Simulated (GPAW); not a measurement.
## TiMoC2: single point with LDA

Crystal: TiMoC2.

```
Mo Ti C
1.0
     1.53210    0.88456    5.05670
    -1.53210    0.88456    5.05670
     0.00000   -1.76911    5.05670
Mo Ti C
1 1 2
Cartesian
  0.0000 0.0000 7.5851
  0.0000 0.0000 0.0000
  0.0000 0.0000 3.8148
  0.0000 0.0000 11.3553
```

The cell comes from a database or a generator and needn't be the stable form of this composition.

| Quantity | Value |
| --- | --- |
| Program | GPAW 26.7.0 |
| Task | single point |
| Functional | LDA |
| Potentials or basis | the program's PAW data sets (release 1.2.1) made for this functional |
| Cutoff | 600 eV |
| Basis | pw |
| k mesh | 8 × 8 × 8 |
| Occupations | fermi-dirac, width 0.05 eV |
| Spin | no spin polarisation |

- Pressure: -15.6 GPa
- Largest force: 0.308 eV/Å
- Band gap on the k mesh: none (metal or under the smearing width)

Forces on the atoms (eV/Å):
```
Mo   0.000  0.000  0.000
Ti   0.000  0.000  0.000
C    0.000  0.000 -0.308
C    0.000  0.000  0.308
```

Stress tensor (GPa, compression positive):
```
-15.68   0.00   0.00
  0.00 -15.68   0.00
  0.00   0.00 -15.56
```

Levels at points of the mesh, in eV from the Fermi level:
```
           k point  band 14  band 15  band 16  band 17  band 18  band 19  band 20  band 21
(0.00, 0.00, 0.00)    -1.32    -1.32    -1.25     0.22     0.22     0.30     0.38     0.38
(0.50, 0.00, 0.00)    -4.02    -3.77    -2.88    -0.63     0.35     1.38     2.38     2.52
(0.50, 0.50, 0.00)    -4.28    -3.64    -1.20    -1.11     1.22     1.55     1.57     2.33
(0.50, 0.50, 0.50)    -3.93    -2.72    -2.72    -0.64    -0.64     0.88     0.88     1.37
```

Wall time 2.4 min on 1 thread of Intel(R) Xeon(R) Platinum 8259CL CPU @ 2.50GHz (Skylake/Cascade Lake) (shared host), peak memory 0.29 GiB.

Caveat: the cutoff is short for stress and forces, so pressures can be off by a GPa or more; so large a pressure means that the cell lies far from this level's equilibrium, or that cutoff or potentials fall short; the program warned that so skewed a cell can give wrong results.
